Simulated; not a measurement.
## CdI2 with Br replacing I — gradients around a point defect

Defect: Br replacing I, neutral cell, 36 atoms; a supercell of CdI2 (space group P-3m1) built from a computed structure from the Materials Project (it need not be an observed phase), with all atoms left at the host's positions.

Space group P3m1 (No. 156); a = 8.5774, c = 21.8468 Å, γ = 120.00°.

```csv
site,Wyckoff,site symmetry,x,y,z
Cd1,3d,.m.,0.3333,0.1667,0.3331
Cd2,1b,3m.,0.3333,0.6667,0.3331
Cd5,3d,.m.,0.1667,0.3333,0.6669
Cd7,1c,3m.,0.6667,0.3333,0.6669
Cd9,1a,3m.,0.0000,0.0000,0.0000
Cd10,3d,.m.,0.0000,0.5000,0.0000
I13,3d,.m.,0.1667,0.3333,0.0789
I15,1c,3m.,0.6667,0.3333,0.0789
I17,3d,.m.,0.1667,0.3333,0.4117
I19,1c,3m.,0.6667,0.3333,0.4117
I21,3d,.m.,0.3333,0.1667,0.9211
I22,1b,3m.,0.3333,0.6667,0.9211
I25,3d,.m.,0.3333,0.1667,0.5883
I26,1b,3m.,0.3333,0.6667,0.5883
Br,1a,3m.,0.0000,0.0000,0.2544
I30,3d,.m.,0.0000,0.5000,0.2544
I33,1a,3m.,0.0000,0.0000,0.7456
I34,3d,.m.,0.0000,0.5000,0.7456
```

One atom of each set is listed.

All values are calculated (DFT, PBE, plane waves and PAW, scalar-relativistic, 420 eV cutoff, Γ-centred 3×3×1 k-points, Fermi–Dirac smearing 0.01 eV), not measured.

C_Q = eQV_zz/h, which is 24.18 MHz for Q = 1 b and V_zz = 10²¹ V/m²; η = (V_xx − V_yy)/V_zz.

Moments used: Q(79Br) = 308.7 mb; Q(127I) = -688.2 mb. A dash for C_Q marks nuclei without such a moment.

The last gradient column comes from a run on the pure host: its own cell of 9 atoms at the same lattice, PBE, 8×8×2 k-points, atoms as given. Small differences can come from the two k-meshes.

**Question.** What gradients do the nuclei at and around the defect feel?

**Answer.** The run is not spin-polarised.

```tsv
site	atoms alike	distance (Å)	V_zz (10²¹ V/m²)	η	C_Q (MHz)	V_zz (η) in the pure host
Br	1	0.00	-2.65	0.00	-19.8	I -6.13 (0.00)
Cd1	3	3.01	1.79	0.10	–	0.15 (0.00)
I17	3	4.24	-5.93	0.43	98.6	-6.33 (0.00)
I30	3	4.29	-7.11	0.34	118	-6.13 (0.00)
I13	3	4.56	-6.07	0.03	101	-6.04 (0.00)
Cd2	1	5.24	0.17	0.00	–	0.15 (0.00)
Cd7	1	10.28	0.17	0.00	–	0.15 (0.00)
I34	3	11.56	-6.08	0.00	101	-6.13 (0.00)
```

The nearest sites are listed, then the nearest (where missing) and the farthest of each element: 8 of 18 sites, with |V_zz| up to 6.48 on the others.

Against the pure host, among the host's own atoms, the gradient tensor moves most on I17 at 4.24 Å, by 2.97 along its most changed direction (V_zz from -6.33 to -5.93); on I34, the farthest listed (11.56 Å), it moves by 0.06. On Cd1 the largest value lies along another axis than in the host, so the two V_zz can't be compared directly.

The impurity has 3 Cd at 3.01 Å.

The defect repeats with the cell of 36 atoms, so it feels its images. I30, Cd2, Cd7 and I34 lie about as near to a second image as to the first, so V_zz and η there (zeros too) aren't those beside a lone defect. Without spin–orbit coupling the gradients at and beside I can be off by some per cent, at some sites by more. The neighbours have not yet relaxed around the defect (largest force 0.61 eV/Å), and relaxing can change the values around it severalfold.

The run took 80 s of wall time (5.2 min of CPU time) and 5.7 GiB at its peak, on 4 threads of Arm Neoverse V2 (aarch64; 8 cores open to the job, memory cap 8.0 GiB, no GPU), a shared host with a load of 0.4 a core.
